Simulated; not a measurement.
**Time and memory for Zn4InGaO7**

```yaml
crystal:
  lattice:
    - [3.3278137995, 0.0, 0.0]
    - [-1.6639068997, 2.8819712894, 0.0]
    - [0.0, 0.0, 33.396091]
  atoms:
    - { symbol: Zn, position: [0.3333333333, 0.6666666667, 0.907773] }
    - { symbol: Zn, position: [0.6666666667, 0.3333333333, 0.092227] }
    - { symbol: Zn, position: [0.6666666667, 0.3333333333, 0.407773] }
    - { symbol: Zn, position: [0.3333333333, 0.6666666667, 0.592227] }
    - { symbol: Zn, position: [0.0, 0.0, 0.828948] }
    - { symbol: Zn, position: [0.0, 0.0, 0.171052] }
    - { symbol: Zn, position: [0.0, 0.0, 0.328948] }
    - { symbol: Zn, position: [0.0, 0.0, 0.671052] }
    - { symbol: In, position: [0.0, 0.0, 0.0] }
    - { symbol: In, position: [0.0, 0.0, 0.5] }
    - { symbol: Ga, position: [0.3333333333, 0.6666666667, 0.75] }
    - { symbol: Ga, position: [0.6666666667, 0.3333333333, 0.25] }
    - { symbol: O, position: [0.3333333333, 0.6666666667, 0.967201] }
    - { symbol: O, position: [0.6666666667, 0.3333333333, 0.032799] }
    - { symbol: O, position: [0.6666666667, 0.3333333333, 0.467201] }
    - { symbol: O, position: [0.3333333333, 0.6666666667, 0.532799] }
    - { symbol: O, position: [0.0, 0.0, 0.888896] }
    - { symbol: O, position: [0.0, 0.0, 0.111104] }
    - { symbol: O, position: [0.0, 0.0, 0.388896] }
    - { symbol: O, position: [0.0, 0.0, 0.611104] }
    - { symbol: O, position: [0.3333333333, 0.6666666667, 0.810013] }
    - { symbol: O, position: [0.6666666667, 0.3333333333, 0.189987] }
    - { symbol: O, position: [0.6666666667, 0.3333333333, 0.310013] }
    - { symbol: O, position: [0.3333333333, 0.6666666667, 0.689987] }
    - { symbol: O, position: [0.0, 0.0, 0.75] }
    - { symbol: O, position: [0.0, 0.0, 0.25] }
kpoints:
  mp_grid: { grid: [8, 8, 1] }
scf:
  occupations: { method: fermi_dirac, width: 0.02 }
hamiltonian:
  xc: pbe
  pseudopotentials: { kind: paw }
output:
  forces: true
  stress: true
  populations: true
  efg:
    quadrupole_moments_barn: { Zn: 0.122, In: 0.772, Ga: 0.107, O: -0.02558 }
    contact_densities: true
```

```sh
dft run input.yaml --threads 1 --pin off --max-ram 2560MiB --backend cpu --events-out ev --progress --plain --runs-dir out
```

It runs on 1 thread of Intel Xeon Platinum 8259CL CPU @ 2.50GHz (Skylake/Cascade Lake) (x86_64; 4 cores open to the job, memory cap 2.5 GiB, no GPU), a shared host with a load of 0.8 a core.

Task: Estimate the wall time and the peak memory.

Result: About 53 s of wall time (53 s of CPU time) and 0.97 GiB. The run holds 232 valence electrons in 142 bands, about 6339 plane waves a k-point and 10 irreducible k-points, and took 9 SCF iterations. Times on a shared host vary by tens of per cent.
